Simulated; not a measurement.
input.yaml

```yaml
crystal:
  lattice:
    - [3.6180878815, 0.0, 0.0]
    - [0.0, 3.6180878815, 0.0]
    - [0.0, 0.0, 3.6180878815]
  atoms:
    - { symbol: Mg, position: [0.0, 0.0, 0.0] }
    - { symbol: Tl, position: [0.5, 0.5, 0.5] }
basis:
  ecutwfc: 420
kpoints:
  mp_grid: { grid: [12, 12, 12] }
hamiltonian:
  xc: pbe
scf:
  occupations: { method: gaussian, width: 0.1 }
output:
  forces: true
  stress: true
  eigenvalues: true
```

Run as
```bash
dft run input.yaml --threads 1 --pin off --max-ram 2560MiB --backend cpu --events-out ev --progress --plain --runs-dir out
```

All numbers below come from DFT PBE, scalar-relativistic, plane waves, PAW.

From the run's log, abridged (iterations and final results):

```
SCF iter   1: F=—  HF=-13368.014139 eV  |F-HF|=—  |Δ(HF+E_count)|=         —  Δρ=1.87e-3  dr2=4.17e-3  ethr=1.77e-3  ⟨swp⟩=5.3  Hψ=6671  notcnv=0
SCF iter   2: F=—  HF=-13368.012322 eV  |F-HF|=—  |Δ(HF+E_count)|=   1.82e-3  Δρ=1.11e-3  dr2=1.52e-3  ethr=1.81e-5  ⟨swp⟩=1.6  Hψ=2113  notcnv=0
SCF iter   3: F=—  HF=-13368.011791 eV  |F-HF|=—  |Δ(HF+E_count)|=   5.31e-4  Δρ=3.78e-4  dr2=1.21e-4  ethr=6.59e-6  ⟨swp⟩=2.0  Hψ=1458  notcnv=0
SCF iter   4: F=—  HF=-13368.011737 eV  |F-HF|=—  |Δ(HF+E_count)|=   5.36e-5  Δρ=1.33e-4  dr2=7.60e-6  ethr=5.26e-7  ⟨swp⟩=2.1  Hψ=1930  notcnv=0
SCF iter   5: F=—  HF=-13368.011752 eV  |F-HF|=—  |Δ(HF+E_count)|=   1.45e-5  Δρ=3.98e-5  dr2=1.15e-6  ethr=3.30e-8  ⟨swp⟩=2.1  Hψ=1763  notcnv=0
SCF iter   6: F=-13368.011752 eV  HF=-13368.011752 eV  |F-HF|=1.53e-8  |Δ(HF+E_count)|=   2.75e-7  Δρ=1.42e-5  dr2=5.69e-8  ethr=4.35e-10  ⟨swp⟩=4.5  Hψ=5741  notcnv=0
SCF 1 converged in 6 iterations: F = -13368.011752 eV  dr2 = 5.69e-8
SCF converged after 6 iterations
Free energy (F): -13368.011752 eV
Harris-Foulkes:  -13368.011752 eV  (|F-HF|=1.53e-8)
Internal energy: -13368.008947 eV  (E = F + TS)
E sigma→0 (E₀):  -13368.010350 eV
Entropy (-TS):   -0.002804 eV (-1.402 meV/atom)
Fermi energy:    9.498028 eV
--- Per-component energies (eV) ---
  E_band       = -331.296619
  E_kinetic    = 410.160105
  E_local      = -2407.579072  (includes V_loc(G=0)·N_el)
  E_nonlocal   = 412.255456
  E_hartree    = 868.159527
  E_xc         = -259.906231
  E_vxc        = -180.014291  (∫ρ·V_xc dr)
  E_paw        = -10457.389615  (= ΣΔE_a)
  E_vpaw       = -302.436196  (= ΣTr[D̂ρ^β])
  E_aug_tail   = 0.000032  (compensation charges beyond the density's cutoff)
  E_ewald      = -1933.709150
  E_smearing   = -0.002804  (= −TS)
--- Forces (eV/Å), atoms counted from 1 ---
  atom   1  Mg     0.00000000     0.00000000     0.00000000
  atom   2  Tl     0.00000000     0.00000000     0.00000000
--- Stress (GPa, compression-positive) ---
        2.404202       0.000000       0.000000
        0.000000       2.404202       0.000000
        0.000000       0.000000       2.404202
  P = ⅓ Tr σ = 2.4042 GPa (24.042 kbar)
--- Band table (eV; the first three rows and the last of 84) ---
  k-point 0: bands = ["-67.1527", "-33.9059", "-33.9059", "-33.9059", "-2.3348", "-2.3348", "-1.9700", "-1.9700", "-1.9700", "-0.1724", "11.9471", "11.9471", "11.9471", "13.0344", "14.7712", "14.7712"]
  k-point 1: bands = ["-67.1527", "-33.9061", "-33.9059", "-33.9059", "-2.3324", "-2.3145", "-1.9792", "-1.9792", "-1.9690", "-0.0901", "10.7818", "12.0408", "12.0408", "13.5397", "14.8068", "15.6164"]
  k-point 2: bands = ["-67.1526", "-33.9068", "-33.9058", "-33.9058", "-2.3259", "-2.2609", "-2.0040", "-2.0040", "-1.9664", "0.1583", "9.1539", "12.3159", "12.3159", "13.8835", "14.9110", "17.4560"]
  k-point 83: bands = ["-67.1523", "-33.9089", "-33.9089", "-33.9089", "-2.2856", "-2.2856", "-2.2856", "-1.7635", "-1.7635", "5.9081", "9.2101", "9.2101", "9.2101", "11.5712", "11.5712", "11.5712"]
```

The calculation finished and met its thresholds.

It took 3.8 s on 1 thread of Arm Neoverse V1, on a shared host, peak memory 0.33 GiB.

Spin–orbit coupling is left out, which can shift energies with elements as heavy as these.